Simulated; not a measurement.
**CrB2: magnetic states**

The task here is to estimate one member of a computed series from the others.

Method: DFT PBE, scalar-relativistic, plane waves, PAW.

## Starting point

It takes space group P6/mmm (No. 191, hexagonal). The conventional cell has a = 2.970 Å, b = 2.970 Å, c = 3.070 Å, α = 90.00°, β = 90.00°, γ = 120.00°. Around Cr (site symmetry 6/mmm) lie 12 B at 2.30 Å. B (site symmetry -6m2) has 3 B at 1.71 Å and 6 Cr at 2.30 Å as nearest neighbours.

As a file:

```
CELL_PARAMETERS angstrom
2.97000 0.00000 0.00000
-1.48500 2.57210 0.00000
0.00000 0.00000 3.07000
ATOMIC_POSITIONS crystal
Cr 0.00000 0.00000 0.00000
B 0.33333 0.66667 0.50000
B 0.66667 0.33333 0.50000
```

The structure comes from the Crystallography Open Database; it is used as listed.

Set-up of the first run:

Contents of input.yaml:

```yaml
crystal:
  lattice:
    - [2.9700019705, 0.0, 0.0]
    - [-1.4850009853, 2.5720971558, 0.0]
    - [0.0, 0.0, 3.07]
  atoms:
    - { symbol: Cr, position: [0.0, 0.0, 0.0], spin: 3.0 }
    - { symbol: B, position: [0.3333333333, 0.6666666667, 0.5] }
    - { symbol: B, position: [0.6666666667, 0.3333333333, 0.5] }
basis:
  ecutwfc: 420
kpoints:
  mp_grid: { grid: [6, 6, 6] }
hamiltonian:
  xc: pbe
scf:
  occupations: { method: gaussian, width: 0.1 }
output:
  forces: true
  stress: true
  eigenvalues: true
  populations: true
magnetization:
  spin_polarized: true
```

Started as:

```
dft run input.yaml --threads 1 --pin off --max-ram 2560MiB --backend cpu --events-out ev --progress --plain --runs-dir out
```

Among the steps run: Quick check of gap, pressure and forces; Base run on a denser mesh; Magnetic start: no spin polarisation; Magnetic start: ferromagnetic; Start: large parallel starting moments; Start: antiferromagnetic, doubled cell, propagation vector (0, 0, 1/2); Magnetic start: antiferromagnetic, doubled cell, propagation vector (0, 1/2, 0); Start: ferromagnetic, doubled cell; Start: antiferromagnetic, doubled cell, propagation vector (0, 1/2, 1/2); Start: small parallel starting moments.

One table of the session follows, with a row left open; its other results are not shown here.

It belongs to the step «The magnetic starts in order of energy». 

```
                                                            start  energy above the lowest (meV/atom)  pressure (GPa)
  antiferromagnetic, doubled cell, propagation vector (0, 1/2, 0)                                0.00            -4.1
                                                    ferromagnetic                                15.8            -4.5
                                  large parallel starting moments                                15.8            -4.5
                                  small parallel starting moments                                15.8            -4.5
antiferromagnetic, doubled cell, propagation vector (0, 1/2, 1/2)                                17.7            -2.6
  antiferromagnetic, doubled cell, propagation vector (0, 0, 1/2)                                   ?               ?
                                                          no spin                                41.8            -8.8
```

**Question.** Estimate the row for antiferromagnetic, doubled cell, propagation vector (0, 0, 1/2).

The run gave: energy above the lowest (meV/atom): 26.5; pressure (GPa): -2.7. In the column «energy above the lowest (meV/atom)» it lies between antiferromagnetic, doubled cell, propagation vector (0, 1/2, 1/2) (17.7) and no spin (41.8).

Limits of these values: Where the doubled cell's mesh is not equivalent to the base mesh, its energy counts from a parallel run in the same cell.

Timing: 10 of the runs behind this (PBE single point; inputs of 3 to 6 atoms) needed 2.8 s to 3 min of wall time each (median 29 s), on one thread of Arm Neoverse V1. The hosts were shared, and the program was a development build.
